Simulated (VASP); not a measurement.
Runs of VASP 6.6.1 on NiTe (Imgreite). The structure is hexagonal, space group P6_3/mmc (No. 194). The conventional cell has a = 3.957 Å, b = 3.957 Å, c = 5.354 Å, α = 90.00°, β = 90.00°, γ = 120.00°. Te (site symmetry -6m2) is surrounded by 6 Ni at 2.65 Å. Around Ni (site symmetry -3m) lie 6 Te at 2.65 Å and 2 Ni at 2.68 Å. 

```tsv
task	level	potentials or basis	spin	U	cell	k mesh	cutoff (eV)	smearing	LDAUTYPE	hund's J	optimiser	other keys	gap on the mesh (eV)	pressure (GPa)	moment (μB)
band structure	PBE+D4	VASP PAW PBE potentials, release 64 (Te_GW, Ni_GW)	collinear, ferrimagnetic start, SOC	-	as given	6 × 6 × 4	550	fermi-dirac 0.02 eV	-	-	-	-	-	-1.4	(a)
single point	RPBE	VASP PAW PBE potentials, release 64 (Te, Ni)	collinear, ferromagnetic start	-	as given	8 × 8 × 5	520	gaussian 0.05 eV	-	-	-	-	none	5.5	0.00
band structure	PBEsol+U	VASP PAW PBE potentials, release 64 (Te, Ni_pv)	non-collinear, antiferromagnetic start	Ni d U = 7 eV, J = 0.9 eV	as given	6 × 6 × 4	520	gaussian 0.05 eV	1	0.9	-	NBANDS = 68	-	-	0.00
relaxation of cell and atoms	BLYP	VASP PAW PBE potentials, release 64 (Te, Ni)	collinear, ferromagnetic start	-	relaxed	8 × 8 × 5	600	gaussian 0.05 eV	-	-	vasp	-	none	0.0	0.00
```

Q: Fill in the values left out.

A: (a) 0.06.

Caveats: the PAW data sets were made with another functional, which shifts forces and pressure a little (some runs); spin-orbit coupling is left out, which moves the levels of the heavy elements (some runs); the U is typed as a test and isn't derived for this compound (some runs).

A k mesh can miss the band edges, and rows without SOC leave out spin-orbit coupling on Te.

A gap of «none» marks a metal or a gap under the smearing width.

The runs don't all hold the same shells in valence.

Wall time of the runs with 4 atoms in the input: RPBE single point, 76 s; BLYP cell relaxation, 9.6 min; PBE+D4 band structure with spin-orbit coupling, 11 min; PBEsol+U band structure, 24 min. They ran on one MPI rank of Intel Xeon Platinum 8488C (Sapphire Rapids). This isn't a like-for-like benchmark. The hosts were shared with other jobs.
